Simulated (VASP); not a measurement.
# WS2 in VASP: a series of runs

Runs on WS2. Level: PBE+D3(BJ). Tasks: relaxation of cell and atoms.

Program: VASP 6.6.1. These are calculated values, not measurements. Logs are shortened: lines on timing, memory, paths and dates and some standing lists are left out, and cuts for length are marked.

## (1) Starting point

The cell holds a slab with vacuum, 6 atoms: a = 3.158 Å, b = 3.158 Å, c = 27.375 Å, α = 90.00°, β = 90.00°, γ = 120.00°.

## (2) Relaxation of cell and atoms, PBE+D3(BJ)

The input, INCAR:

```
SYSTEM = WS2
PREC     = Accurate       ! precision mode
ENCUT    = 600            ! plane-wave cutoff, eV
EDIFF    = 1E-7           ! SCF threshold, eV
ISMEAR   = 0              ! smearing method
SIGMA    = 0.03           ! smearing width, eV
LREAL    = .FALSE.        ! projectors in reciprocal space
LASPH    = .TRUE.         ! aspherical terms in the spheres
NELM     = 80             ! most SCF steps
ALGO     = Normal         ! electronic algorithm
ISIF     = 3              ! what is computed and relaxed
LWAVE    = .FALSE.        ! write WAVECAR
LCHARG   = .FALSE.        ! write CHGCAR
GGA      = PE             ! functional
IVDW     = 12             ! dispersion correction
IBRION   = 2              ! ionic algorithm
NSW      = 90             ! ionic steps
EDIFFG   = -0.005         ! ionic threshold
LATTICE_CONSTRAINTS= .TRUE. .TRUE. .FALSE.
KPAR     = 4
```

The input, KPOINTS:

```
Automatic mesh
0
G
  12 12 1
  0 0 0
```

The input, POSCAR:

```
WS2                                     
1.0
    3.1575363355      0.0000000000      0.0000000000
   -1.5787681678      2.7345066760      0.0000000000
    0.0000000000      0.0000000000     27.3750000000
  S               W             
     4     2
Direct
     0.3333333300000021    0.6666666699999979    0.3313718077518264
     0.3333333300000021    0.6666666699999979    0.4464472737497661
     0.6666666699999979    0.3333333300000021    0.5535527262502340
     0.6666666699999979    0.3333333300000021    0.6686281922481735
     0.6666666699999979    0.3333333300000021    0.3889382506170675
     0.3333333300000021    0.6666666699999979    0.6110617493829326
```

Potentials or basis: VASP PAW PBE potentials, release 64 (S, W_sv).

Command:

```bash
$ cat potpaw_PBE.64/S/POTCAR potpaw_PBE.64/W_sv/POTCAR > POTCAR
$ mpirun -np 4 vasp_std > vasp.out
```

OUTCAR:

```text
SYSTEM = WS2
   PREC = Accurate
   ENCUT = 600
   EDIFF = 1E-7
   ISMEAR = 0
   LREAL = .FALSE.
   LASPH = .TRUE.
   NELM = 80
   ISIF = 3
   GGA = PE
   IVDW = 12
   IBRION = 2
   NSW = 90
   EDIFFG = -0.005
 IVDW          = 12

 ion  position               nearest neighbor table
   1  0.333  0.667  0.331-   5 2.41   5 2.41   5 2.41
   2  0.333  0.667  0.446-   5 2.41   5 2.41   5 2.41
   3  0.667  0.333  0.554-   6 2.41   6 2.41   6 2.41
   4  0.667  0.333  0.669-   6 2.41   6 2.41   6 2.41
   5  0.667  0.333  0.389-   2 2.41   2 2.41   2 2.41   1 2.41   1 2.41   1 2.41
   6  0.333  0.667  0.611-   3 2.41   3 2.41   3 2.41   4 2.41   4 2.41   4 2.41

  LATTYP: Found a hexagonal cell.
 ALAT       =     3.1575363355
 C/A-ratio  =     8.6697339607

  Lattice vectors:

 A1 = (   3.1575363355,   0.0000000000,   0.0000000000)
 A2 = (  -1.5787681678,   2.7345066760,   0.0000000000)
 A3 = (   0.0000000000,   0.0000000000,  27.3750000000)

Analysis of symmetry for initial positions (statically):
=====================================================================
 Subroutine PRICEL returns:
 Original cell was already a primitive cell.

 Routine SETGRP: Setting up the symmetry group for a
 hexagonal supercell.

 Subroutine GETGRP returns: Found 12 space group operations
 (whereof 12 operations were pure point group operations)
 out of a pool of 24 trial point group operations.

The static configuration has the point symmetry D_3d.

Analysis of symmetry for dynamics (positions and initial velocities):
=====================================================================
 Subroutine PRICEL returns:
 Original cell was already a primitive cell.

 Routine SETGRP: Setting up the symmetry group for a
 hexagonal supercell.

 Subroutine GETGRP returns: Found 12 space group operations
 (whereof 12 operations were pure point group operations)
 out of a pool of 24 trial point group operations.

The dynamic configuration has the point symmetry D_3d.

 Subroutine INISYM returns: Found 12 space group operations
 (whereof 12 operations are pure point group operations),
 and found     1 'primitive' translations

----------------------------------------------------------------------------------------

                                     Primitive cell

  volume of cell :     236.3641

  direct lattice vectors                    reciprocal lattice vectors
     3.157536336  0.000000000  0.000000000     0.316702610  0.182848338  0.000000000
    -1.578768168  2.734506676  0.000000000     0.000000000  0.365696675  0.000000000
     0.000000000  0.000000000 27.375000000     0.000000000  0.000000000  0.036529680

  length of vectors
     3.157536336  3.157536332 27.375000000     0.365696675  0.365696675  0.036529680

  position of ions in fractional coordinates (direct lattice)
     0.333333330  0.666666670  0.331371808
     0.333333330  0.666666670  0.446447274
     0.666666670  0.333333330  0.553552726
     0.666666670  0.333333330  0.668628192
     0.666666670  0.333333330  0.388938251
     0.333333330  0.666666670  0.611061749

  ion indices of the primitive-cell ions
   primitive index   ion index
                 1           1
                 2           2
                 3           3
                 4           4
                 5           5
                 6           6

----------------------------------------------------------------------------------------

 KPOINTS: Automatic mesh

Automatic generation of k-mesh.
 Grid dimensions read from file:
 generate k-points for:   12   12    1

 Generating k-lattice:

  Cartesian coordinates                     Fractional coordinates (reciprocal lattice)
     0.026391884  0.015237361  0.000000000     0.083333333  0.000000000  0.000000000
     0.000000000  0.030474723  0.000000000     0.000000000  0.083333333  0.000000000
     0.000000000  0.000000000  0.036529680     0.000000000  0.000000000  1.000000000

  Length of vectors
     0.030474723  0.030474723  0.036529680

  Shift w.r.t. Gamma in fractional coordinates (k-lattice)
     0.000000000  0.000000000  0.000000000

 Subroutine IBZKPT returns following result:
 ===========================================

 Found     19 irreducible k-points:

 Following reciprocal coordinates:
            Coordinates               Weight
  0.000000  0.000000  0.000000      1.000000
  0.083333  0.000000  0.000000      6.000000
  0.166667  0.000000  0.000000      6.000000
  0.250000  0.000000  0.000000      6.000000
  0.333333  0.000000  0.000000      6.000000
  0.416667 -0.000000  0.000000      6.000000
[... 11 lines left out ...]
  0.333333  0.250000  0.000000     12.000000
  0.333333  0.333333  0.000000      2.000000
   k-points           NKPTS =     19   k-points in BZ     NKDIM =     19   number of bands    NBANDS=     31
   number of dos      NEDOS =    301   number of ions     NIONS =      6
   total plane-waves  NPLWV = 175616
   dimension x,y,z NGX =    28 NGY =   28 NGZ =  224
   dimension x,y,z NGXF=    56 NGYF=   56 NGZF=  448
   ions per type =               4   2
   NGX,Y,Z   is equivalent  to a cutoff of  14.74, 14.74, 13.60 a.u.
   NGXF,Y,Z  is equivalent  to a cutoff of  29.48, 29.48, 27.21 a.u.
 SYSTEM =  WS2
   PREC   = accura    normal or accurate (medium, high low for compatibility)
   ISTART =      0    job   : 0-new  1-cont  2-samecut
   ICHARG =      2    charge: 1-file 2-atom 10-const
   ISPIN  =      1    spin polarized calculation?
   LNONCOLLINEAR =      F non collinear calculations
   LSORBIT =      F    spin-orbit coupling
   LASPH  =      T    aspherical Exc in radial PAW
   ENCUT  =  600.0 eV  44.10 Ry    6.64 a.u.   6.31  6.31 54.67*2*pi/ulx,y,z
   NELM   =     80;   NELMIN=  2; NELMDL= -5     # of ELM steps
   EDIFF  = 0.1E-06   stopping-criterion for ELM
   LREAL  =      F    real-space projection
   EDIFFG = -.5E-02   stopping-criterion for IOM
   NSW    =     90    number of steps for IOM
   IBRION =      2    ionic relax: 0-MD 1-quasi-New 2-CG
   NFREE  =      1    steps in history (QN), initial steepest desc. (CG)
   ISIF   =      3    stress and relaxation
   ISYM   =      2    0-nonsym 1-usesym 2-fastsym
   POTIM  = 0.5000    time-step for ionic-motion
   TEBEG  =    0.0;   TEEND  =   0.0 temperature during run
   PSTRESS=    0.0 pullay stress
   NELECT =      52.0000    total number of electrons
   NUPDOWN=      -1.0000    fix difference up-down
   EMIN   =  10.00;   EMAX   =-10.00  energy-range for DOS
   EFERMI =   0.00;   METHOD = LEGACY
   ISMEAR =     0;   SIGMA  =   0.03  broadening in eV -4-tet -1-fermi 0-gaus
   EFERMI_NEDOS =   21; number of points for ismear=-14 and -15
   IALGO  =     38    algorithm
   IMIX   =      4    mixing-type and parameters
     AMIX     =   0.40;   BMIX     =  1.00
     AMIX_MAG =   1.60;   BMIX_MAG =  1.00
  volume/ion in A,a.u.               =      39.39       265.84
  Fermi-wavevector in a.u.,A,eV,Ry     =   0.988285  1.867587 13.288904  0.976707
  Thomas-Fermi vector in A             =   2.119800
   LORBIT       =      0    0 simple, 1 ext, 2 COOP (PROOUT), +10 PAW based schemes
   GGA     = PE    functional components
   LHFCALC =     F    Hartree Fock is set to
   AEXX    =    0.0000 exact exchange contribution
   IVDW    =    12    specifies the selected vdW correction
   LEPSILON=     F    determine dielectric tensor
   LRPA    =     F    only Hartree local field effects (RPA)
 conjugate gradient relaxation of ions
 non-spin polarized calculation
 Gauss-broadening in eV      SIGMA  =   0.03
  energy-cutoff  :      600.00
  volume of cell :      236.36
 maximum number of plane-waves:      7915
 NGX is ok and might be reduce to    28
   NGX = 13   NGY = 13   NGZ =109

--------------------------------------- Ionic step        1  -------------------------------------------

 number of electron      51.9999998 magnetization

 Free energy of the ion-electron system (eV)
  ---------------------------------------------------
  ext. energy  EPLUGINS =         0.00000000
  ---------------------------------------------------
  free energy    TOTEN  =       -47.26458221 eV

  energy without entropy =      -47.26458221  energy(sigma->0) =      -47.26458221

------------------------ aborting loop because EDIFF is reached ----------------------------------------

 Edisp (eV)   -2.21792

 E8    (eV) :    -0.9640

  FORCE on cell =-STRESS in cart. coord.  units (eV):
  Direction    XX          YY          ZZ          XY          YZ          ZX
  --------------------------------------------------------------------------------------
  -------------------------------------------------------------------------------------
  Total      -0.02332    -0.02332     0.02670     0.00000     0.00000     0.00000
  in kB      -0.15807    -0.15807     0.18100     0.00000     0.00000     0.00000
  external pressure =       -0.05 kB  Pullay stress =        0.00 kB
[... 113 lines left out ...]
  energy  without entropy=      -49.4825060482  energy(sigma->0) =      -49.48250605

--------------------------------------- Ionic step        4  -------------------------------------------

 number of electron      51.9999998 magnetization

 Free energy of the ion-electron system (eV)
  ---------------------------------------------------
  ext. energy  EPLUGINS =         0.00000000
  ---------------------------------------------------
  free energy    TOTEN  =       -47.26385517 eV

  energy without entropy =      -47.26385517  energy(sigma->0) =      -47.26385517

 E-fermi :   0.5410     XC(G=0):  -5.2973

 val. band max:        0.3845064904   @ k =   0.0000   0.0000   0.0000
 cond. band min:       1.7499553414   @ k =   0.1667   0.1667   0.0000
 fundamental gap:      1.3654488510
 Fermi energy:         0.5409722530

 k-point     1 :       0.0000    0.0000    0.0000
  band No.  band energies     occupation
      1     -74.0218      2.00000
      2     -74.0218      2.00000
      3     -38.2760      2.00000
      4     -38.2759      2.00000
      5     -38.1000      2.00000
      6     -38.1000      2.00000
[... 672 lines left out ...]
  FREE ENERGIE OF THE ION-ELECTRON SYSTEM (eV)
  ---------------------------------------------------
  free  energy   TOTEN  =       -49.4825080432 eV

  energy  without entropy=      -49.4825080432  energy(sigma->0) =      -49.48250804

 reached required accuracy - stopping structural energy minimisation
```

It took 2.2 min on 4 MPI ranks of AMD EPYC 9R45 (Zen 5), shared host; peak memory 0.53 GiB.

Results:

- Free energy: -49.4825 eV
- Relaxed volume: 39.38 Å³/atom
- Relaxed cell: a = 3.157 Å, b = 3.157 Å, c = 27.375 Å, α = 90.00°, β = 90.00°, γ = 120.00°
- Space group after relaxing (to 0.05 Å): P-3m1 (No. 164)
- Energy gained by relaxing: 0.0 meV/atom
- Ionic steps: 4
- Largest force after relaxing: 0.003 eV/Å
- Band gap on the k mesh: 1.37 eV, indirect (least direct gap 1.88 eV)
- Dispersion energy per atom: -0.370 eV

Forces on the atoms (eV/Å):
```
S    0.000  0.000  0.001
S    0.000  0.000 -0.003
S    0.000  0.000  0.003
S    0.000  0.000 -0.001
W    0.000  0.000 -0.002
W    0.000  0.000  0.002
```

Final structure:
```
S W
1.0
     3.15692    0.00000    0.00000
    -1.57846    2.73397    0.00000
     0.00000    0.00000   27.37500
S W
4 2
Direct
  0.33333 0.66667 0.33134
  0.33333 0.66667 0.44646
  0.66667 0.33333 0.55354
  0.66667 0.33333 0.66866
  0.66667 0.33333 0.38894
  0.33333 0.66667 0.61106
```

Caveat: spin-orbit coupling is left out, which moves the levels of the heavy elements.

## (3) Relaxation of cell and atoms, PBE+D3(BJ)

This run uses another cell than the first one, of 39.96 Å³/atom, 1.014 times its volume.

The input, INCAR:

```
SYSTEM = WS2
  PREC = Accurate
  ENCUT = 600
  EDIFF = 1E-6
  ISMEAR = 0
  SIGMA = 0.03
  LREAL = .FALSE.
  LASPH = .TRUE.
  NELM = 80
  ALGO = Normal
  ISIF = 3
  LWAVE = .FALSE.
  LCHARG = .FALSE.
  GGA = PE
  IVDW = 12
  IBRION = 2
  NSW = 90
  EDIFFG = -0.01
  LATTICE_CONSTRAINTS = .TRUE. .TRUE. .FALSE.
  KPAR = 4
```

KPOINTS is that of step 2.

The input, POSCAR:

```
WS2
1.0
    3.1800000000      0.0000000000      0.0000000000
   -1.5900000000      2.7539607800      0.0000000000
    0.0000000000      0.0000000000     27.3750000000
S W
4 2
Direct
    0.3333333300      0.6666666700      0.3287671200
    0.3333333300      0.6666666700      0.4429223700
    0.6666666700      0.3333333300      0.5570776300
    0.6666666700      0.3333333300      0.6712328800
    0.6666666700      0.3333333300      0.3858447500
    0.3333333300      0.6666666700      0.6141552500
```

Potentials or basis: VASP PAW PBE potentials, release 64 (S, W_sv).

Command:

```bash
$ cat potpaw_PBE.64/S/POTCAR potpaw_PBE.64/W_sv/POTCAR > POTCAR
$ mpirun -np 4 vasp_std > vasp.out
```

Wall time 9.4 min (4 MPI ranks of Intel Xeon 6975P-C (Granite Rapids), shared host); peak memory 0.54 GiB.

It converged, with:

```
Free energy                            : -49.4827 eV
Relaxed volume                         : 39.39 Å³/atom
Relaxed cell                           : a = 3.158 Å, b = 3.158 Å, c = 27.375 Å, α = 90.00°, β = 90.00°, γ = 120.00°
Space group after relaxing (to 0.05 Å) : P-3m1 (No. 164)
Energy gained by relaxing              : 3.2 meV/atom
Ionic steps                            : 23
Largest force after relaxing           : 0.008 eV/Å
Band gap on the k mesh                 : 1.37 eV, indirect (least direct gap 1.88 eV)
Dispersion energy per atom             : -0.370 eV
```

Forces on the atoms (eV/Å):
```
S    0.000  0.000 -0.008
S    0.000  0.000  0.002
S    0.000  0.000 -0.002
S    0.000  0.000  0.008
W    0.000  0.000  0.002
W    0.000  0.000 -0.002
```

The path:
```tsv
step	energy change (eV)	largest force (eV/Å)	pressure (GPa)	volume (Å³)
1	0.0000	0.1488	-0.46	239.74
2	-0.0076	0.2613	0.62	235.15
3	-0.0094	0.2270	0.29	236.52
4	-0.0135	0.0260	-0.10	236.07
5	-0.0135	0.0250	-0.10	236.07
6	-0.0136	0.0283	-0.10	236.11
7	-0.0140	0.0380	-0.13	236.24
8	-0.0146	0.0570	-0.18	236.50
9	-0.0152	0.0946	-0.30	237.01
10	-0.0152	0.0939	-0.30	237.01
11	-0.0153	0.0919	-0.30	237.01
12	-0.0154	0.0875	-0.29	237.00
13	-0.0157	0.0809	-0.27	236.99
14	-0.0163	0.0672	-0.24	236.96
15	-0.0172	0.0520	-0.17	236.90
16	-0.0183	0.0560	-0.04	236.79
17	-0.0175	0.1609	0.23	236.56
18	-0.0185	0.0723	0.04	236.72
19	-0.0188	0.0589	0.04	236.65
20	-0.0192	0.0294	0.02	236.44
21	-0.0192	0.0209	0.01	236.35
22	-0.0192	0.0200	0.02	236.36
23	-0.0192	0.0082	0.00	236.36
```

Final structure:
```
CELL_PARAMETERS angstrom
3.15754 0.00000 0.00000
-1.57877 2.73451 0.00000
0.00000 0.00000 27.37500
ATOMIC_POSITIONS crystal
S 0.33333 0.66667 0.33137
S 0.33333 0.66667 0.44645
S 0.66667 0.33333 0.55355
S 0.66667 0.33333 0.66863
W 0.66667 0.33333 0.38894
W 0.33333 0.66667 0.61106
```

Levels at points of the mesh, in eV from the valence-band top:
```
           k point  band 24  band 25  band 26  band 27  band 28  band 29
(0.00, 0.00, 0.00)    -1.97    -0.74     0.00     2.50     2.50     2.52
(0.50, 0.00, 0.00)    -1.58    -1.44    -1.34     2.54     2.56     2.88
```

Caveat: spin-orbit coupling is left out, which moves the levels of the heavy elements.

(Continued in part 2 of 2.)
